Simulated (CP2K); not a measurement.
# NiO in CP2K: convergence with eps scf

Input of the first run (eps scf 1.0E-3); the others differ in this setting and in those tied to it:

Contents of nio_converge.inp:

```
&GLOBAL
  PROJECT nio_converge
  RUN_TYPE ENERGY_FORCE
  PRINT_LEVEL LOW
&END GLOBAL
&FORCE_EVAL
  METHOD QS
  STRESS_TENSOR ANALYTICAL
  &DFT
    BASIS_SET_FILE_NAME BASIS_MOLOPT
    POTENTIAL_FILE_NAME POTENTIAL_UZH
    UKS T
    MULTIPLICITY 3
    &MGRID
      CUTOFF 900
      REL_CUTOFF 60
      NGRIDS 5
    &END MGRID
    &QS
      METHOD GPW
      EPS_DEFAULT 1.0E-9
    &END QS
    &KPOINTS
      SCHEME MONKHORST-PACK 8 8 8
      GAMMA_CENTERED T
      SYMMETRY T
      SYMMETRY_BACKEND SPGLIB
    &END KPOINTS
    &SCF
      SCF_GUESS ATOMIC
      EPS_SCF 1.0E-3
      MAX_SCF 150
      ADDED_MOS 13 15
      CHOLESKY OFF
      EPS_EIGVAL 1.0E-7
      &DIAGONALIZATION ON
        ALGORITHM STANDARD
      &END DIAGONALIZATION
      &MIXING ON
        METHOD BROYDEN_MIXING
        ALPHA 0.2
        BETA 1.5
        NBUFFER 10
      &END MIXING
      &SMEAR ON
        METHOD FERMI_DIRAC
        ELECTRONIC_TEMPERATURE 116.05
      &END SMEAR
    &END SCF
    &XC
      &XC_FUNCTIONAL
        &MGGA_X_R2SCAN
        &END MGGA_X_R2SCAN
        &MGGA_C_R2SCAN
        &END MGGA_C_R2SCAN
      &END XC_FUNCTIONAL
    &END XC
    &PRINT
      &KPOINTS ON
      &END KPOINTS
      &MULLIKEN ON
      &END MULLIKEN
      &MO ON
        ENERGIES T
        OCCUPATION_NUMBERS T
        &EACH
          QS_SCF 0
        &END EACH
        ADD_LAST NUMERIC
      &END MO
    &END PRINT
  &END DFT
  &SUBSYS
    &CELL
      ABC 2.9499103910 2.9499103910 2.9499103910
      ALPHA_BETA_GAMMA 59.9999999995 60.0000000002 60.0000000001
      PERIODIC XYZ
    &END CELL
    &COORD
      SCALED
      Ni  0.0029310000 0.0151150000 -0.0089210000
      O   0.4987530000 0.4976940000 0.4989910000
    &END COORD
    &KIND Ni
      BASIS_SET DZVP-MOLOPT-SR-GTH-q18
      POTENTIAL GTH-SCAN-q18
      MAGNETIZATION 1.0
    &END KIND
    &KIND O
      BASIS_SET DZVP-MOLOPT-SR-GTH-q6
      POTENTIAL GTH-SCAN-q6
    &END KIND
    &PRINT
      &ATOMIC_COORDINATES ON
      &END ATOMIC_COORDINATES
      &CELL ON
      &END CELL
    &END PRINT
  &END SUBSYS
  &PRINT
    &FORCES ON
    &END FORCES
    &STRESS_TENSOR ON
    &END STRESS_TENSOR
  &END PRINT
&END FORCE_EVAL
```

Potentials or basis: POTENTIAL_UZH Ni GTH-SCAN-q18, O GTH-SCAN-q6; DZVP-MOLOPT-SR-GTH basis.

The run is started by

```console
$ OMP_NUM_THREADS=1 cp2k.psmp -i nio_converge.inp -o nio_converge.out
```

The cell isn't the ideal one: atoms moved at random, drawn with an rms of 0.02 Å.

Hardware: 1 thread of Arm Neoverse V1 (shared host).

The values tried are 1.0E-3, 1.0E-4, 1.0E-5, 1.0E-6, 1.0E-7, 1.0E-8, loosest first. From which on does the pressure stay within 0.1 GPa of the tightest run that finished?

From 1.0E-5 on.

```
eps scf  energy less the tightest run, at zero smearing (meV/atom)  pressure (GPa)  SCF cycles  CPU time (s)  peak memory (GiB)
 1.0E-3                                                       0.73            2.69          21           320               0.45
 1.0E-4                                                       0.87            2.69          24           360               0.45
 1.0E-5                                                       0.00            3.12          47           650               0.45
 1.0E-6                                                       0.00            3.11          76          1000               0.45
 1.0E-7                                                       0.00            3.11          84          1100               0.45
 1.0E-8                                      timed out after 890 s               -           -             -                  -
```

Against the tightest run, the energy stays within 1 meV/atom from 1.0E-3 on. The tightest run that finished is the yardstick and may itself not be fully converged.

Caveat, for the tightest run too: the magnetic or orbital state may not be the lowest; the basis of atomic orbitals isn't converged, which shifts pressures, moduli and gaps; a cell with one magnetic atom can't hold antiferromagnetic order, which such compounds often take.
